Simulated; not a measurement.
The cell is CdCo2O4 (Fd-3m) from a database of computed structures; cell and atoms were relaxed with r2SCAN. Space group Fd-3m (No. 227), cubic; a = 8.344 Å in the conventional setting, 10.37 Å³ an atom. Cd has 4 O at 2.11 Å; Co has 6 O at 1.93 Å; O has 3 Co at 1.93 Å and 1 Cd at 2.11 Å.

```cif
data_structure
_symmetry_space_group_name_H-M 'Fd-3m:1'
_symmetry_Int_Tables_number 227
_cell_length_a 8.3442
_cell_length_b 8.3442
_cell_length_c 8.3442
_cell_angle_alpha 90.000
_cell_angle_beta 90.000
_cell_angle_gamma 90.000
_cell_volume 580.96
loop_
_atom_site_label
_atom_site_type_symbol
_atom_site_symmetry_multiplicity
_atom_site_Wyckoff_symbol
_atom_site_fract_x
_atom_site_fract_y
_atom_site_fract_z
_atom_site_occupancy
Cd1 Cd 8 a 0.25000 0.25000 0.25000 1
Co1 Co 16 d 0.37500 0.62500 0.37500 1
O1 O 32 e 0.39602 0.39602 0.39602 1
```

4 runs of the program on this cell differ in the functional (and in the settings that go with it). Levels are in eV from each run's valence top; v1 is the last filled band, c1 the first empty one.

Run A, mean stress +6.1 GPa (compression positive):
```
point     v5     v3     v1    c1    c2    c3
    Γ  -0.53  -0.30  -0.30  1.63  1.63  1.63
    X  -0.29  -0.17   0.00  0.79  0.79  1.44
    U  -0.27  -0.10   0.00  1.00  1.09  1.47
    L  -0.33  -0.26  -0.14  1.30  1.56  1.56
    W  -0.30  -0.12  -0.06  1.12  1.12  1.36
```

Run B, mean stress -1.6 GPa (compression positive):
```
point     v5     v3     v1    c1    c2    c3
    Γ  -0.70  -0.37  -0.37  5.42  5.53  5.53
    X  -0.36  -0.23  -0.20  4.52  4.52  5.23
    U  -0.55  -0.23  -0.05  4.79  4.83  5.29
    L  -0.52  -0.22  -0.20  5.21  5.37  5.37
    W  -0.69  -0.18  -0.12  4.90  4.90  5.20
```

Run C, mean stress 0.0 GPa (compression positive):
```
point     v5     v3     v1    c1    c2    c3
    Γ  -0.65  -0.36  -0.36  2.40  2.40  2.40
    X  -0.29  -0.18  -0.03  1.57  1.57  2.21
    U  -0.30  -0.14   0.00  1.80  1.85  2.24
    L  -0.39  -0.28  -0.09  2.08  2.31  2.31
    W  -0.35  -0.11  -0.07  1.90  1.90  2.15
```

Run D, mean stress -1.5 GPa (compression positive):
```
point     v5     v3     v1    c1    c2    c3
    Γ  -0.68  -0.38  -0.38  4.67  4.74  4.74
    X  -0.35  -0.22  -0.20  3.76  3.76  4.45
    U  -0.54  -0.23  -0.05  4.02  4.06  4.51
    L  -0.52  -0.20  -0.20  4.42  4.59  4.59
    W  -0.67  -0.18  -0.12  4.12  4.12  4.42
```

Task: Match the runs to PBE, r2SCAN, HSE06, PBE0.

Result: A is PBE, B is PBE0, C is r2SCAN, D is HSE06. In order of the gap: PBE 0.73, r2SCAN 1.53, HSE06 3.74, PBE0 4.50 eV. The stress vanishes for r2SCAN, which relaxed the cell.

Calculated for a static, non-magnetic cell.

Spin-orbit coupling is left out.

The stress of a hybrid is loosely converged in these runs.

The meshes of the hybrids are coarse, so their gaps aren't converged to the digits shown.

Wall-clock times with 14 atoms in the input: PBE band structure, 10 s; r2SCAN single point, 11 s; PBE relaxation, 12 s; r2SCAN relaxation, 28 s; HSE06 single point, 1.8 min; PBE0 single point, 1.8 min. They ran on one NVIDIA H100 GPU, with 2 threads of AMD EPYC 7R13 (Zen 3). This isn't a like-for-like benchmark. The hosts were shared, and the program was a development build.
